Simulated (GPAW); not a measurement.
# MnPd (P4/mmm) in GPAW: a series of runs

The runs below take MnPd through single point, with PBE, LDA.

Program: GPAW 26.7.0. These are calculated values, not measurements. Logs are shortened: lines on timing, memory, paths and dates and some standing lists are left out, and cuts for length are marked. The log counts tension as positive stress, the text compression.

### Step 1. The crystal as given

The structure is tetragonal, space group P4/mmm (No. 123). Conventional cell: a = 2.877 Å, b = 2.877 Å, c = 3.585 Å, α = 90.00°, β = 90.00°, γ = 90.00°. Pd (site symmetry 4/mmm) has 8 Mn at 2.71 Å and 4 Pd at 2.88 Å as nearest neighbours. Mn (site symmetry 4/mmm) is surrounded by 8 Pd at 2.71 Å and 4 Mn at 2.88 Å.

### Step 2. Single point, PBE, collinear spin, ferromagnetic start

File run.py:

```python
from ase.dft.bandgap import bandgap
from ase.io import read, write
from ase.units import GPa
from gpaw import GPAW, PW

atoms = read('POSCAR')
atoms.set_initial_magnetic_moments([0.0, 5.0])

calc = GPAW(mode=PW(500),
            xc='PBE',
            kpts={'size': (7, 7, 6), 'gamma': True},
            occupations={'name': 'fermi-dirac', 'width': 0.05},
            setups={'Mn': '7', 'Pd': '10'},
            nbands=-14,
            maxiter=120,
            txt='gpaw.txt')
atoms.calc = calc
energy = atoms.get_potential_energy()
forces = atoms.get_forces()
stress = atoms.get_stress()
calc.write('gs.gpw')
write('result.traj', atoms)
print(f'Energy: {energy:.6f} eV')
print('Forces (eV/A):')
print(forces.round(4))
print('Stress (GPa):', (stress / GPa).round(3))
print('Moments:', calc.get_magnetic_moments().round(3))
print('Fermi level:', round(calc.get_fermi_level(), 4), 'eV')
print(f'Gap: {bandgap(calc)[0]:.4f} eV, direct: {bandgap(calc, direct=True)[0]:.4f} eV')
```

File POSCAR:

```
MnPd
1.0
    2.8770000000      0.0000000000      0.0000000000
    0.0000000000      2.8770000000      0.0000000000
    0.0000000000      0.0000000000      3.5850000000
Pd Mn
1 1
Direct
    0.5000000000      0.5000000000      0.5000000000
    0.0000000000      0.0000000000      0.0000000000
```

Potentials or basis: GPAW PAW data sets (gpaw-data 1.2.1), other valence, pw.

The run is started by

```bash
> OMP_NUM_THREADS=1 python run.py
```

gpaw.txt:

```text
__  _  _
 | _ |_)|_||  |
 |__||  | ||/\| - 26.7.0

Input parameters:
  mode=PW(ecut=500.0),
  kpts=MonkhorstPack(size=(7, 7, 6), gamma=True),
  maxiter=120,
  nbands=-14,
  occupations=Occupations(name='fermi-dirac', width=0.05),
  setups={'Mn': '7', 'Pd': '10'},
  xc=XC(name='PBE')

Diagonalizing LCAO Hamiltonian
Converting LCAO to pw mode
   .------.
  /|      |
 * |      |
 | |  Pd  |
 | .------.
 |/      /
 Mn-----*

Atoms  # Å, Bohr magnetons
|   | symbol |        x |        y |        z |    initial magnetic moments |
|---|--------|----------|----------|----------|-----------------------------|
| 0 |     Pd | 1.438500 | 1.438500 | 1.792500 | ( 0.0000,  0.0000,  0.0000) |
| 1 |     Mn | 0.000000 | 0.000000 | 0.000000 | ( 0.0000,  0.0000,  5.0000) |

Unit cell  # Å
| periodic |        x |        y |        z |  lengths |    angles |
|----------|----------|----------|----------|----------|-----------|
|      yes | 2.877000 | 0.000000 | 0.000000 | 2.877000 | 90.000000 |
|      yes | 0.000000 | 2.877000 | 0.000000 | 2.877000 | 90.000000 |
|      yes | 0.000000 | 0.000000 | 3.585000 | 3.585000 | 90.000000 |

Number of symmetries: 16
Symmetry operations  # r_c * U_cc + t_c -> r_c
|    | kind |            matrix            |
|----|------|------------------------------|
|  0 |  E   |  1, 0, 0,  0, 1, 0,  0, 0, 1 |
|  1 |  σ   |  1, 0, 0,  0, 1, 0,  0, 0,-1 |
|  2 |  σ   |  1, 0, 0,  0,-1, 0,  0, 0, 1 |
|  3 |  C2  |  1, 0, 0,  0,-1, 0,  0, 0,-1 |
|  4 |  σ   |  0, 1, 0,  1, 0, 0,  0, 0, 1 |
|  5 |  C2  |  0, 1, 0,  1, 0, 0,  0, 0,-1 |
|  6 |  C4  |  0, 1, 0, -1, 0, 0,  0, 0, 1 |
|  7 |  S4  |  0, 1, 0, -1, 0, 0,  0, 0,-1 |
|  8 |  C4  |  0,-1, 0,  1, 0, 0,  0, 0, 1 |
|  9 |  S4  |  0,-1, 0,  1, 0, 0,  0, 0,-1 |
| 10 |  σ   |  0,-1, 0, -1, 0, 0,  0, 0, 1 |
| 11 |  C2  |  0,-1, 0, -1, 0, 0,  0, 0,-1 |
| 12 |  σ   | -1, 0, 0,  0, 1, 0,  0, 0, 1 |
| 13 |  C2  | -1, 0, 0,  0, 1, 0,  0, 0,-1 |
| 14 |  C2  | -1, 0, 0,  0,-1, 0,  0, 0, 1 |
| 15 |  i   | -1, 0, 0,  0,-1, 0,  0, 0,-1 |

BZ-sampling:
  Number of BZ points: 294
  Number of IBZ points: 40

  Monkhorst-Pack size: [7, 7, 6]
  Monkhorst-Pack shift: [0.0, 0.0, 0.08333333333333333]

K-points  # in reciprocal-cell coordinates
|     |                                coordinates |     weight |
|-----|--------------------------------------------|------------|
|   0 | (  0.00000000,   0.00000000,   0.00000000) | 0.00340136 |
|   1 | (  0.00000000,   0.00000000,   0.16666667) | 0.00680272 |
|   2 | (  0.00000000,   0.00000000,   0.33333333) | 0.00680272 |
|   3 | (  0.00000000,   0.00000000,   0.50000000) | 0.00340136 |
|   4 | (  0.14285714,   0.00000000,   0.00000000) | 0.01360544 |
|   5 | (  0.14285714,   0.00000000,   0.16666667) | 0.02721088 |
|   6 | (  0.14285714,   0.00000000,   0.33333333) | 0.02721088 |
|   7 | (  0.14285714,   0.00000000,   0.50000000) | 0.01360544 |
|   8 | (  0.14285714,   0.14285714,   0.00000000) | 0.01360544 |
|   9 | (  0.14285714,   0.14285714,   0.16666667) | 0.02721088 |
| ... |                                            |            |
|  39 | (  0.42857143,   0.42857143,   0.50000000) | 0.01360544 |

Plane wave coefficients: 769
Cutoff: 500.0 eV

Spin-components: 2 (collinear spins)
Bands:           25
Projectors:      12
Spin-degeneracy: 1
Datatype:        complex128

Parallelization:
  kpt:    1
  domain: 1
  band:   1

Density:
  Valence electrons: 17.0
  Components: 2
  Grid points: [15 15 20]
  Charge: 0.0  # |e|

Potential:
  Grid points: [15 15 20]

species:
  Pd:
    name:    Palladium
    Z:       46.0
    valence: 10
    core:    36
    charge:  0.0  # [|e|]
    compensation charges:
      type: gauss
      rc: 0.37  # [Å]
      lmax: 2
    cutoffs:
      filter: 2.33  # [Å]
      core: 2.96  # [Å]
    projectors
    | kind |    occ | energy [eV] | rcut [Å] |
    |------|--------|-------------|----------|
    |   5s |  0.000 |      -3.315 |    1.217 |
    |   5p |  0.000 |      -0.314 |    1.323 |
    |   4d | 10.000 |      -4.047 |    1.164 |
    |    s |        |      23.896 |    1.217 |
    |    p |        |      26.897 |    1.323 |
    |    d |        |      23.165 |    1.164 |

    Using partial waves for Pd as LCAO basis

  Mn:
    name:    Manganese
    Z:       25.0
    valence: 7
    core:    18
    charge:  0.0  # [|e|]
    compensation charges:
      type: gauss
      rc: 0.35  # [Å]
      lmax: 2
    cutoffs:
      filter: 2.06  # [Å]
      core: 2.81  # [Å]
    projectors
    | kind |    occ | energy [eV] | rcut [Å] |
    |------|--------|-------------|----------|
    |   4s |  2.000 |      -5.106 |    1.164 |
    |   4p |  0.000 |      -1.371 |    1.111 |
    |   3d |  5.000 |      -6.771 |    1.111 |
    |    s |        |      22.105 |    1.164 |
    |    p |        |      25.840 |    1.111 |
    |    d |        |      20.441 |    1.111 |

    Using partial waves for Mn as LCAO basis

Reference energy: -168741.578793  # eV

eigensolver:
  PPCG
  Converge bands: occupied
  niter=2

density mixing:
  MSR1-Mixer
  Pratt-step length: 0.05
  Maximum mixing coefficient: 0.75
  Old densities: 10
  SVD Regularization: 0.005
  Good broyden scale: 1.0
  Trust region scale: 1.0
  Backstep threshold: 4.0
  History deletion threshold: 6.0
  Fourier metric: weight=20.0, sigma=0.015

occupation numbers:
  Fermi-Dirac:
    width: 0.0500  # eV

poisson solver:
  ecut: 4000.0  # eV

xc functional:
  name: PBE with 2 nearest neighbor stencil

convergence criteria:
- Maximum [total energy] change in last 3 cyles: 0.0005 eV / valence electron
- Maximum integral of absolute [dens]ity change: 0.0001 electrons / valence electron
- Maximum integral of absolute [eigenst]ate change: 4e-08 eV^2 / valence electron
maximum number of iterations: 120

SCF iterations
|iter     | |      energy | eigst |  dens |  magmom |
|---------|-|-------------|-------|-------|---------|
|iter:   1| |  -18.944562 | -0.03 |       |  +5.0056|
|iter:   2| |  -14.172252 | -1.92 | -0.26 |  +4.8760|
|iter:   3| |  -13.532174 | -2.43 | -0.68 |  +4.8366|
|iter:   4| |  -13.248303 | -2.17 | -0.87 |  +4.7263|
|iter:   5| |  -13.243956 | -3.45 | -1.22 |  +4.6242|
|iter:   6| |  -13.244092c| -3.09 | -1.35 |  +4.4505|
|iter:   7| |  -13.250385c| -3.92 | -1.60 |  +4.4338|
|iter:   8| |  -13.244673c| -4.03 | -1.73 |  +4.4332|
|iter:   9| |  -13.244374c| -5.63 | -2.20 |  +4.4227|
|iter:  10| |  -13.244151c| -5.52 | -2.32 |  +4.4038|
|iter:  11| |  -13.244106c| -6.25 | -2.62 |  +4.3964|
|iter:  12| |  -13.244093c| -5.88 | -2.83 |  +4.3862|
|iter:  13| |  -13.244094c| -7.85c| -4.02c|  +4.3864|

Converged in 13 steps
Energy contributions relative to reference atoms: (reference = -168741.578793)

Energy contributions:
  Kinetic:          -3.122560
  Coulomb:           0.132903
  Zero:              0.218401
  External:          0.000000
  Xc:              -10.469030
  Entropy:          -0.007617
  Spinorbit:         0.000000
  ----------------------------
  Free energy:     -13.247902
  Extrapolated:    -13.244094

dipole moment: (-7.024203, -7.024203, -8.752787)  # |e|*Ang

Total magnetic moment: (0.000000, 0.000000, 4.386403)

Local magnetic moments
|        x |        y |        z |
|----------|----------|----------|
| 0.000000 | 0.000000 | 0.347616 |  # Pd   0
| 0.000000 | 0.000000 | 3.794166 |  # Mn   1

Fermi level: 9.310
Eigenvalues  # (at kpt = [0.000, 0.000, 0.000])
| band index |      eig [eV] | occ [0-1] |      eig [eV] | occ [0-1] |
|------------|---------------|-----------|---------------|-----------|
|          0 |         1.341 |     1.000 |         1.818 |     1.000 |
|          1 |         3.874 |     1.000 |         4.654 |     1.000 |
|          2 |         4.084 |     1.000 |         4.795 |     1.000 |
|          3 |         6.044 |     1.000 |         6.933 |     1.000 |
|          4 |         6.044 |     1.000 |         6.933 |     1.000 |
|          5 |         6.791 |     1.000 |         7.764 |     1.000 |
|          6 |         7.036 |     1.000 |         9.899 |     0.000 |
|          7 |         7.807 |     1.000 |        10.788 |     0.000 |
|          8 |         8.444 |     1.000 |        11.761 |     0.000 |
|          9 |         8.727 |     1.000 |        11.785 |     0.000 |
|         10 |         8.727 |     1.000 |        11.785 |     0.000 |
|         11 |        13.124 |     0.000 |        13.634 |     0.000 |
|         12 |        19.717 |     0.000 |        20.335 |     0.000 |
|         13 |        19.717 |     0.000 |        20.335 |     0.000 |
|         14 |        20.065 |     0.000 |        21.340 |     0.000 |
|         15 |        25.631 |     0.000 |        26.998 |     0.000 |
|        ... |               |           |               |           |
|         24 |        34.077 |     0.000 |        33.858 |     0.000 |

No gap
No difference between direct/indirect transitions

Forces  # eV/Ang
|        x |        y |       z |
|----------|----------|---------|
| -0.00000 | -0.00000 | 0.00000 |  # Pd   0
|  0.00000 |  0.00000 | 0.00000 |  # Mn   1

Stress tensor  # eV/Ang^3
|         x |         y |         z |
|-----------|-----------|-----------|
| -0.034676 |  0.000000 |  0.000000 |
|  0.000000 | -0.034676 |  0.000000 |
|  0.000000 |  0.000000 | -0.003642 |

# Writing to gs.gpw (mode='')
```

Run time: 29 s. Hardware: 1 thread of Arm Neoverse V2, shared host; peak memory 0.16 GiB.

Results:

```yaml
Free_energy: -13.2479 eV
Pressure: 3.9 GPa
Band_gap_on_the_k_mesh: none (metal or under the smearing width)
Net_moment: 4.39 μB per cell
Site_moments: Pd +0.35; Mn +3.79 μB
```

Caveat: the cutoff is short for stress and forces, so pressures can be off by a GPa or more.

### Step 3. Single point, LDA, collinear spin, ferromagnetic start

run.py: that of step 2 with these lines changed.

```diff
@@ -1,3 +1,4 @@
 from ase.dft.bandgap import bandgap
-from ase.io import read, write
+from ase.io import write
+from ase.spacegroup import crystal
 from ase.units import GPa
@@ -5,3 +6,10 @@
 
-atoms = read('POSCAR')
+# Pd 1d
+# Mn 1a
+atoms = crystal(['Pd', 'Mn'],
+                basis=[[0.5, 0.5, 0.5],
+                       [0.0, 0.0, 0.0]],
+                spacegroup=123, setting=1,  # P4/mmm
+                cellpar=[2.877, 2.877, 3.585, 90.0, 90.0, 90.0],
+                primitive_cell=True)
 atoms.set_initial_magnetic_moments([0.0, 5.0])
@@ -9,7 +17,6 @@
 calc = GPAW(mode=PW(500),
-            xc='PBE',
+            xc='LDA',
             kpts={'size': (7, 7, 6), 'gamma': True},
             occupations={'name': 'fermi-dirac', 'width': 0.05},
-            setups={'Mn': '7', 'Pd': '10'},
-            nbands=-14,
+            nbands=29,
             maxiter=120,
```

Potentials or basis: the program's PAW data sets (release 1.2.1) made for this functional, pw.

The run is started by

```bash
> OMP_NUM_THREADS=1 python run.py
```

gpaw.txt:

```text
__  _  _
 | _ |_)|_||  |
 |__||  | ||/\| - 26.7.0

Input parameters:
  mode=PW(ecut=500.0),
  kpts=MonkhorstPack(size=(7, 7, 6), gamma=True),
  maxiter=120,
  nbands=29,
  occupations=Occupations(name='fermi-dirac', width=0.05),
  xc=XC(name='LDA')

Diagonalizing LCAO Hamiltonian
Converting LCAO to pw mode
   .------.
  /|      |
 * |      |
 | |  Pd  |
 | .------.
 |/      /
 Mn-----*

Atoms  # Å, Bohr magnetons
|   | symbol |        x |        y |        z |    initial magnetic moments |
|---|--------|----------|----------|----------|-----------------------------|
| 0 |     Pd | 1.438500 | 1.438500 | 1.792500 | ( 0.0000,  0.0000,  0.0000) |
| 1 |     Mn | 0.000000 | 0.000000 | 0.000000 | ( 0.0000,  0.0000,  5.0000) |

Unit cell  # Å
| periodic |        x |        y |        z |  lengths |    angles |
|----------|----------|----------|----------|----------|-----------|
|      yes | 2.877000 | 0.000000 | 0.000000 | 2.877000 | 90.000000 |
|      yes | 0.000000 | 2.877000 | 0.000000 | 2.877000 | 90.000000 |
|      yes | 0.000000 | 0.000000 | 3.585000 | 3.585000 | 90.000000 |

Number of symmetries: 16
Symmetry operations  # r_c * U_cc + t_c -> r_c
|    | kind |            matrix            |
|----|------|------------------------------|
|  0 |  E   |  1, 0, 0,  0, 1, 0,  0, 0, 1 |
|  1 |  σ   |  1, 0, 0,  0, 1, 0,  0, 0,-1 |
|  2 |  σ   |  1, 0, 0,  0,-1, 0,  0, 0, 1 |
[... 168 lines left out ...]
  Coulomb:          -3.016268
  Zero:             -0.033077
  External:          0.000000
  Xc:              -12.164817
  Entropy:          -0.009389
  Spinorbit:         0.000000
  ----------------------------
  Free energy:     -15.774328
  Extrapolated:    -15.769633

dipole moment: (-6.484885, -6.484885, -8.080748)  # |e|*Ang

Total magnetic moment: (0.000000, 0.000000, 4.378007)

Local magnetic moments
|        x |        y |        z |
|----------|----------|----------|
| 0.000000 | 0.000000 | 0.384574 |  # Pd   0
| 0.000000 | 0.000000 | 3.737910 |  # Mn   1

Fermi level: 8.414
Eigenvalues  # (at kpt = [0.000, 0.000, 0.000])
| band index |      eig [eV] | occ [0-1] |      eig [eV] | occ [0-1] |
|------------|---------------|-----------|---------------|-----------|
|          0 |       -71.772 |     1.000 |       -67.751 |     1.000 |
|        ... |               |           |               |           |
|          8 |         3.063 |     1.000 |         3.843 |     1.000 |
|          9 |         3.273 |     1.000 |         3.954 |     1.000 |
|         10 |         5.249 |     1.000 |         6.127 |     1.000 |
|         11 |         5.249 |     1.000 |         6.127 |     1.000 |
|         12 |         6.085 |     1.000 |         6.983 |     1.000 |
|         13 |         6.275 |     1.000 |         8.841 |     0.000 |
|         14 |         7.119 |     1.000 |         9.764 |     0.000 |
|         15 |         7.734 |     1.000 |        10.811 |     0.000 |
|         16 |         8.021 |     1.000 |        10.849 |     0.000 |
|         17 |         8.021 |     1.000 |        10.849 |     0.000 |
|         18 |        12.165 |     0.000 |        12.808 |     0.000 |
|         19 |        18.747 |     0.000 |        19.442 |     0.000 |
|         20 |        18.747 |     0.000 |        19.442 |     0.000 |
|         21 |        19.303 |     0.000 |        20.560 |     0.000 |
|         22 |        24.936 |     0.000 |        26.400 |     0.000 |
|        ... |               |           |               |           |
|         28 |        34.894 |     0.000 |        35.183 |     0.000 |

No gap
No difference between direct/indirect transitions

Forces  # eV/Ang
|       x |       y |       z |
|---------|---------|---------|
| 0.00000 | 0.00000 | 0.00000 |  # Pd   0
| 0.00000 | 0.00000 | 0.00000 |  # Mn   1

Stress tensor  # eV/Ang^3
|        x |        y |        z |
|----------|----------|----------|
| 0.051459 | 0.000000 | 0.000000 |
| 0.000000 | 0.051459 | 0.000000 |
| 0.000000 | 0.000000 | 0.078312 |

# Writing to gs.gpw (mode='')
```

stdout:

```text
Energy: -15.769633 eV
Forces (eV/A):
[[0. 0. 0.]
 [0. 0. 0.]]
Stress (GPa): [ 8.245  8.245 12.547  0.     0.     0.   ]
Moments: [0.385 3.738]
Fermi level: 8.4136 eV
Gap: 0.0000 eV, direct: 0.0000 eV
```

Wall time 40 s (1 thread of Arm Neoverse V1, shared host); peak memory 0.16 GiB.

Results:

```yaml
Free_energy: -15.7743 eV
Pressure: -9.7 GPa
Band_gap_on_the_k_mesh: none (metal or under the smearing width)
Net_moment: 4.38 μB per cell
Site_moments: Pd +0.38; Mn +3.74 μB
```

Stress tensor (GPa, compression positive):
```
 -8.24   0.00   0.00
  0.00  -8.24   0.00
  0.00   0.00 -12.55
```

Caveat: the cutoff is short for stress and forces, so pressures can be off by a GPa or more.
